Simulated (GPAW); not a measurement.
Crystal: MnS.

```
Mn S
1.0
     0.00000    2.47346    2.47346
     2.47346    0.00000    2.47346
     2.47346    2.47346    0.00000
Mn S
1 1
Cartesian
  0.0000 0.0000 0.0000
  3.7102 3.7102 3.7102
```

The cell is a database's computed one.

| Quantity | Value |
| --- | --- |
| Program | GPAW 26.7.0 |
| Task | relaxation of cell and atoms |
| Functional | RPBE |
| Dispersion | D4 |
| Potentials or basis | the program's PAW data sets (release 1.2.1) made for this functional |
| Cutoff | 600 eV |
| Basis | pw |
| k mesh | 9 × 9 × 9 |
| Occupations | fermi-dirac, width 0.05 eV |
| Spin | collinear spin, ferromagnetic start |
| Starting moments | [4.0, 0.0] μB |

At the start: pressure -3.5 GPa; volume 15.13 Å³/atom.

Q: How do energy, volume and symmetry change on relaxing?

A: Over 3 steps the energy falls by 4.1 meV/atom and the volume is 14.75 Å³/atom (-2.5 %); space group F-43m (No. 216, to 0.05 Å); moment 0.17 μB per cell.

Step by step:
```
step  energy change (eV)  largest force (eV/Å)  pressure (GPa)  volume (Å³)
   1              0.0000                0.0000           -3.53        30.27
   2             -0.0040                0.0000           -2.56        30.05
   3             -0.0082                0.0000            0.09        29.50
```

Final structure:
```xyz
2
Lattice="0.0000 2.4525 2.4525 2.4525 0.0000 2.4525 2.4525 2.4525 0.0000" Properties=species:S:1:pos:R:3 pbc="T T T"
Mn    0.0000    0.0000    0.0000
S     3.6788    3.6788    3.6788
```

Caveat: each step starts from the last one's moments, so a moment once lost doesn't come back; the real-space grid changes only in steps as the cell moves; the moment fell far below its start of 4 μB, so a state of higher moment may lie lower in energy; pairwise dispersion overbinds metals, which lowers pressure and volume.

Time and hardware: the RPBE+D4 cell relaxation behind this (2 atoms in its input) took 3.8 min of wall time on one thread of Arm Neoverse V1. The host was shared with other jobs.
